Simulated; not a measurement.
# CsFe2As2: the effect of functional

The system is CsFe2As2.

```
CELL_PARAMETERS angstrom
-1.83584 1.83584 8.00644
1.83584 -1.83584 8.00644
1.83584 1.83584 -8.00644
ATOMIC_POSITIONS crystal
Cs 0.00000 0.00000 0.00000
As 0.34437 0.34437 0.00000
As 0.65563 0.65563 0.00000
Fe 0.25000 0.75000 0.50000
Fe 0.75000 0.25000 0.50000
```

The cell is a database's computed one.

Alike in all runs:

```yaml
Program: an electronic-structure code
Task: band structure
Potentials_or_basis: built-in PAW
Cutoff: "420 eV (not typed: the program's choice for these potentials)"
k_mesh: 7 × 7 × 7
Occupations: fermi-dirac, width 0.05 eV
Spin: collinear spin, ferromagnetic start
Starting_moments: "[0.0, 0.0, 0.0, 3.0, 3.0] μB"
```

```tsv
functional	pressure (GPa)	moment (μB)	largest force (eV/Å)
LDA	?	?	?
PBE	-0.1	2.09	0.52
PBEsol	-4.3	2.02	0.92
RPBE	2.5	2.15	0.31
```

What does the run with functional LDA give?

Pressure -7.3 GPa; moment 1.80 μB; largest force 1.39 eV/Å.

Caveats: only a ferromagnetic start was run, and an antiferromagnetic order may lie lower in energy; the PAW data sets come from PBE, with cores solved anew for the run's functional, which leaves a small shift of forces and pressure (some runs); forces of over 1 eV/Å show positions far from the minimum, so gaps and moduli don't describe the material at rest (some runs).

Wall-clock times with 5 atoms in the input: PBEsol band structure, 34 s; RPBE band structure, 40 s; PBE band structure, 40 s; LDA band structure, 54 s. They ran on 2 threads of Arm Neoverse V2. Launch command: `dft run input.yaml --threads 2 --pin off --max-ram 5632MiB --backend cpu --events-out ev --progress --plain --runs-dir out`. This isn't a like-for-like benchmark. The hosts were shared, and the program was a development build.
